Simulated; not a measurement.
**Settings compared: CaAl₂Ge₂**

input.yaml:

```yaml
crystal:
  lattice:
    - [4.195464, 0.0, 0.0]
    - [-2.097732, 3.633383, 0.0]
    - [0.0, 0.0, 7.210322]
  atoms:
    - { symbol: Ca, position: [0.0, 0.0, 0.0] }
    - { symbol: Al, position: [0.3333, 0.6667, 0.6293] }
    - { symbol: Al, position: [0.6667, 0.3333, 0.3707] }
    - { symbol: Ge, position: [0.3333, 0.6667, 0.26217] }
    - { symbol: Ge, position: [0.6667, 0.3333, 0.73783] }
  symmetry: { tolerance: 0.0003 }
kpoints:
  mp_grid: { grid: [5, 5, 3], shift: [0, 0, 0] }
magnetization:
  spin_polarized: false
scf:
  occupations: { method: fermi_dirac, width: 0.0124 }
hamiltonian:
  pseudopotentials: { kind: paw }
  xc: pbe
basis:
  ecutwfc: 420
output:
  forces: true
  stress: true
  eigenvalues: true
```

Run with:

```bash
dft run input.yaml --threads 1 --pin off --max-ram 2560MiB --backend cpu --events-out ev --progress --plain --runs-dir out
```

Origin of the cell: a database entry, scaled a little.

Output of this run (shortened):

```
Warning: the atoms were moved onto the symmetric positions of the space group found under crystal.symmetry.tolerance 3.0e-4 (fractional; no operation is sought that the atoms, as they stand i […]
Pseudopotentials: kind: paw
Pseudopotential: Ca, paw, valence charge 10, recommended cutoff 420 eV (normal), Ca.paw
Pseudopotential: Al, paw, valence charge 3, recommended cutoff 420 eV (normal), Al.paw
Pseudopotential: Ge, paw, valence charge 14, recommended cutoff 420 eV (normal), Ge.paw
Functional definition: PBE
  exchange = pbe_x(kappa = kappa, mu = beta*pi^2/3)
  correlation = pbe_c(beta = beta)
Crystal: 5 atoms, lattice volume = 109.912 Å³
Basis set: ecut = 420 eV, 2071 PW (Γ), exchange–correlation on 60×60×100 points (8 copies of the dense FFT grid, shifted against one another)
Bands: 27, of which v1, the nominal top of the filled ones, is band 22 counted from 1 (21 counted from 0)
Symmetry: 12 space group operations
[… 8 lines left out …]
Initial density: superposition of atomic densities (neutral atoms: chi_scale 0, normalization atom), corrected by the library's trained network
Functional: x = pbe(κ = 0.804, μ = 0.219515), c = pbe(β = 0.066725)
SCF iter   1: F=—  HF=-11483.726622 eV  Δρ=1.28e-3  dr2=1.90e-3
SCF iter   2: F=—  HF=-11483.727176 eV  Δρ=7.84e-4  dr2=7.93e-4  defer=9
SCF iter   3: F=—  HF=-11483.727280 eV  Δρ=1.35e-4  dr2=3.20e-5  defer=9
SCF iter   4: F=—  HF=-11483.727242 eV  Δρ=6.67e-5  dr2=7.00e-6  defer=9
SCF iter   5: F=—  HF=-11483.727243 eV  Δρ=1.39e-5  dr2=2.52e-7  defer=9
SCF iter   6: F=-11483.727243 eV  HF=-11483.727243 eV  Δρ=5.62e-6  dr2=5.21e-8
SCF 1 converged in 6 iterations: F = -11483.727243 eV  dr2 = 5.21e-8
SCF converged after 6 iterations
Free energy (F): -11483.727243 eV
Harris-Foulkes:  -11483.727243 eV  (|F-HF|=1.23e-8)
Internal energy: -11483.725976 eV  (E = F + TS)
E sigma→0 (E₀):  -11483.726610 eV
Entropy (-TS):   -0.001267 eV (-0.253 meV/atom)
Fermi energy:    7.793690 eV
--- Per-component energies (eV) ---
  E_band       = -422.554908
  E_kinetic    = 547.286125
  E_local      = -6041.342935  (includes V_loc(G=0)·N_el)
  E_nonlocal   = 920.541289
  E_hartree    = 2604.050131
  E_xc         = -368.433416
  E_vxc        = -359.208233  (∫ρ·V_xc dr)
  E_paw        = -5832.587664  (= ΣΔE_a)
  E_vpaw       = -697.942249  (= ΣTr[D̂ρ^β])
  E_aug_tail   = 0.000726  (compensation charges beyond the density's cutoff)
  E_ewald      = -3313.240232
  E_smearing   = -0.001267  (= −TS)
  Σ components = -11483.727243   (vs F -11483.727243, Δ=0.00e0)
--- Forces (eV/Å), atoms counted from 1 ---
  atom   1  Ca     0.000000     0.000000     0.000000
  atom   2  Al     0.000000    -0.000000    -0.079622
  atom   3  Al     0.000000     0.000000     0.079622
  atom   4  Ge     0.000000    -0.000000    -0.077586
  atom   5  Ge     0.000000     0.000000     0.077586
  max |Σ_I F_I| component: 1.85e-17 eV/Å
--- Stress (GPa, compression-positive) ---
        0.561961       0.000000      -0.000000
        0.000000       0.561961       0.000000
       -0.000000       0.000000      -0.840688
  P = ⅓ Tr σ = 0.0944 GPa (0.944 kbar)
```

The same input was run again with these changes:

1. `basis.ecutwfc` 420 → "500 eV"; `basis.ecutrho_ratio` default → 9
2. `scf.n_extra_bands` default → 1
3. `basis.ecutwfc` 420 → "18.4 Ry"; `hamiltonian.xc` pbe → revpbe; `magnetization` { spin_polarized: false } → { spin_polarized: true } (starts: random); typed moments: Ca1 -4, Al2 -4, Al3 -1, Ge4 0.5, Ge5 -4
4. `scf.occupations.width` 0.0124 → 0.001; `basis.ecutrho_ratio` default → 12

```tsv
run	end	SCF iterations	P (GPa)	max force component (eV/Å)	moment (μB)	ΔE(σ→0) (meV/atom)
base	converged	6	0.09	0.080	–	0
1	converged	6	0.10	0.080	–	-0.55
2	converged	6	0.09	0.080	–	0.00
3	converged	18	1.41	0.105	0.02	–
4	converged	6	0.09	0.080	–	0.12
```

Energies are compared only where functional, datasets, charge and starting cell are the same.

Not properties of the system: run 3 (too coarse or loose: `basis.ecutwfc` = "18.4 Ry").

Caveats of the base run: the k mesh is coarse if the cell is a metal.

Run 3: a starting moment was lost; forces of this functional can be a tenth off on datasets made under PBE; the cutoff lies below the datasets' advice.

The base run took 1.5 s on 1 thread of Intel(R) Xeon(R) Platinum 8559C (Emerald Rapids), with other jobs on the host, peak memory 0.41 GiB, from the program's own first density.
